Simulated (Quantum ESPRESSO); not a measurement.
Runs of Quantum ESPRESSO 7.5 on TeWS. The cell holds a slab with vacuum, 6 atoms: a = 3.360 Å, b = 3.360 Å, c = 23.969 Å, α = 90.00°, β = 90.00°, γ = 120.00°. 

| level | form of the LDA correlation | gap on the mesh (eV) | moment (μB) | largest force (eV/Å) |
| --- | --- | --- | --- | --- |
| revPBE+U | - | none | 4.38 | 2.51 |
| PW91+U | - | none | 4.38 | (a) |
| LDA+U | PZ81 | none | 4.00 | 0.78 |
| PBEsol+U | - | none | 4.37 | (b) |
| RPBE+U | - | none | 4.38 | 2.57 |

Alike in all rows: task single point; potentials or basis PseudoDojo 0.4 SR PBEsol stringent; spin collinear, ferromagnetic start; W d U = 7 eV; cell as given; k mesh 3 × 3 × 1; cutoff (eV) 1225; smearing gaussian 0.05 eV; the mesh is coarse, so values aren't converged.

Problem. Estimate the missing entries.

Solution. (a) 2.37; (b) 1.99.

Caveats: all runs use coarse meshes; the potentials were made for another functional, which shifts forces and pressure (some runs).

A k mesh can miss the band edges, and the runs leave out spin-orbit coupling on Te, W.

A gap of «none» marks a metal or a gap under the smearing width.

Runs at the PBE level aren't shown here.

Wall times with 6 atoms in the input: revPBE+U single point, 5.1 min; RPBE+U single point, 5.2 min; PW91+U single point, 5.2 min; PBEsol+U single point, 5.3 min; LDA+U single point, 9.3 min. They ran on 2 MPI ranks of Arm Neoverse N1. This isn't a like-for-like benchmark. The hosts were shared, so the times are rough.
